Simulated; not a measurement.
Here is a calculation.

The input input.yaml:

```yaml
crystal:
  lattice:
    - [3.8632595901, 0.0, 0.0]
    - [-1.9316297951, 3.3456809465, 0.0]
    - [0.0, 0.0, 6.1995532122]
  atoms:
    - { symbol: Te, position: [0.6666666667, 0.3333333333, 0.74787547] }
    - { symbol: Te, position: [0.3333333333, 0.6666666667, 0.25212453] }
    - { symbol: Cr, position: [0.0, 0.0, 0.5], spin: 3.0 }
hamiltonian:
  xc: revpbe
  pseudopotentials: { kind: paw }
magnetization:
  spin_polarized: true
kpoints:
  mp_grid: { grid: [8, 8, 5] }
  band_path:
    path:
      - [[0.0, 0.0, 0.0], [0.5, 0.0, 0.0], [0.3333333333, 0.3333333333, 0.0], [0.0, 0.0, 0.0], [0.0, 0.0, 0.5], [0.5, 0.0, 0.5], [0.3333333333, 0.3333333333, 0.5], [0.0, 0.0, 0.5]]
      - [[0.5, 0.0, 0.5], [0.5, 0.0, 0.0]]
      - [[0.3333333333, 0.3333333333, 0.0], [0.3333333333, 0.3333333333, 0.5]]
    npoints: 14
scf:
  occupations: { method: fermi_dirac, width: 0.05 }
  n_extra_bands: 7
output:
  forces: true
  stress: true
  eigenvalues: true
  fatbands: true
```

Potentials or basis: built-in PAW.

Run with:

```bash
$ dft run input.yaml --threads 2 --pin off --max-ram 5632MiB --backend cpu --events-out ev --progress --plain --runs-dir out
```

**Question.** What does it give for the absolute moment?

**Answer.** 3.51 μB per cell.

**Question.** What does it give for the site moments?

**Answer.** Te -0.15; Cr +2.77 μB.

**Question.** Estimate the band gap on the k mesh.

**Answer.** None (metal or under the smearing width).

**Question.** What does it give for the pressure?

**Answer.** 0.9 GPa.

Levels at the corners of the path, in eV from the Fermi level:
Spin up:
| point | band 23 | band 24 | band 25 | band 26 | band 27 | band 28 |
| --- | --- | --- | --- | --- | --- | --- |
| Γ | 1.05 | 1.05 | 1.38 | 2.50 | 2.50 | 4.89 |
| M | -0.94 | -0.83 | -0.65 | 1.48 | 2.67 | 4.83 |
| K | -1.01 | -0.28 | -0.28 | 1.05 | 1.05 | 3.97 |
| Γ | 1.05 | 1.05 | 1.38 | 2.50 | 2.50 | 4.89 |
| A | -0.27 | 0.78 | 0.78 | 2.88 | 2.88 | 5.30 |
| L | -0.83 | -0.69 | -0.60 | 1.93 | 2.36 | 4.47 |
| H | -1.01 | -0.61 | -0.61 | 2.25 | 2.25 | 6.04 |
| A | -0.27 | 0.78 | 0.78 | 2.88 | 2.88 | 5.30 |
| L | -0.83 | -0.69 | -0.60 | 1.93 | 2.36 | 4.47 |
| M | -0.94 | -0.83 | -0.65 | 1.48 | 2.67 | 4.83 |
| K | -1.01 | -0.28 | -0.28 | 1.05 | 1.05 | 3.97 |
| H | -1.01 | -0.61 | -0.61 | 2.25 | 2.25 | 6.04 |
Spin down:
| point | band 19 | band 20 | band 21 | band 22 | band 23 | band 24 | band 25 | band 26 |
| --- | --- | --- | --- | --- | --- | --- | --- | --- |
| Γ | -1.52 | 0.89 | 0.89 | 1.21 | 1.45 | 1.45 | 1.76 | 3.40 |
| M | -2.45 | -1.80 | -1.38 | -1.36 | 1.17 | 2.10 | 2.20 | 2.87 |
| K | -3.25 | -2.02 | -1.97 | -1.97 | 1.80 | 2.24 | 2.24 | 2.57 |
| Γ | -1.52 | 0.89 | 0.89 | 1.21 | 1.45 | 1.45 | 1.76 | 3.40 |
| A | -1.43 | -1.43 | 0.61 | 0.61 | 1.45 | 1.45 | 2.14 | 3.76 |
| L | -1.68 | -1.65 | -0.93 | -0.65 | 1.07 | 2.06 | 2.25 | 3.05 |
| H | -3.62 | -2.87 | -1.04 | -1.04 | 1.89 | 2.14 | 2.14 | 3.20 |
| A | -1.43 | -1.43 | 0.61 | 0.61 | 1.45 | 1.45 | 2.14 | 3.76 |
| L | -1.68 | -1.65 | -0.93 | -0.65 | 1.07 | 2.06 | 2.25 | 3.05 |
| M | -2.45 | -1.80 | -1.38 | -1.36 | 1.17 | 2.10 | 2.20 | 2.87 |
| K | -3.25 | -2.02 | -1.97 | -1.97 | 1.80 | 2.24 | 2.24 | 2.57 |
| H | -3.62 | -2.87 | -1.04 | -1.04 | 1.89 | 2.14 | 2.14 | 3.20 |

Caveat: spin-orbit coupling is left out, which moves the levels of the heavy elements; this functional lacks dispersion, which binds the layers, so the pressure and a relaxed spacing across them are unreliable; a cell with one magnetic atom can't hold antiferromagnetic order, which such compounds often take; the PAW data sets come from PBE, with cores solved anew for the run's functional, which leaves a small shift of forces and pressure.

Run time: the revPBE band structure behind this (3 atoms in its input) took 16 s of wall time on 2 threads of Arm Neoverse V2, with a peak memory of 0.51 GiB. The host was shared, so the time is rough. The program was a development build.
